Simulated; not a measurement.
P:

```
P
1.0
     1.72573    0.99635    3.12968
    -1.72573    0.99635    3.12968
     0.00000   -1.99270    3.12968
P
2
Direct
  0.76703 0.78283 0.77302
  0.22365 0.22850 0.23229
```

This isn't the form of P at room conditions, which is orthorhombic.

The cell isn't the ideal one: atoms moved at random.

| Property | Result |
| --- | --- |
| Program | unnamed code |
| Task | relaxation of the atoms |
| Functional | r2SCAN |
| Potentials or basis | all-electron LAPW, scalar-relativistic |
| Cutoff | 400 eV |
| Density cutoff | 1600 eV |
| Basis error allowed | 0.0005 eV/atom |
| k mesh | 7 × 7 × 7 |
| Occupations | gaussian, width 0.1 eV |
| Spin | collinear spin, ferromagnetic start |
| Starting moments | [1.0, 0.0] μB |
| Fixed moment | 1 μB |

At the start: volume 16.14 Å³/atom.

Q: Where does the relaxation end?

A: Over 7 steps the energy falls by 19.0 meV/atom; space group R-3m (No. 166, to 0.05 Å).

Step by step:
| step | energy change (eV) | largest force (eV/Å) |
| --- | --- | --- |
| 1 | 0.0000 | 0.3714 |
| 2 | -0.0089 | 0.3657 |
| 3 | -0.0294 | 0.2062 |
| 4 | -0.0377 | 0.0430 |
| 5 | -0.0380 | 0.0153 |
| 6 | -0.0381 | 0.0064 |
| 7 | -0.0381 | 0.0006 |

Final structure:
```
P
1.0
     1.72573    0.99635    3.12968
    -1.72573    0.99635    3.12968
     0.00000   -1.99270    3.12968
P
2
Direct
  0.76049 0.77080 0.76780
  0.23019 0.24052 0.23751
```

Caveat: the total moment is fixed, so each spin has its own Fermi level.

The r2SCAN relaxation behind this (2 atoms in its input) took 4.5 min of wall time on one thread of AMD EPYC 9R45 (Zen 5), with a peak memory of 0.95 GiB. Launch command: `dft run input.yaml --threads 1 --pin off --max-ram 2560MiB --backend cpu --events-out ev --progress --plain --runs-dir out`. The host was shared, so the time is rough. The program was a development build.
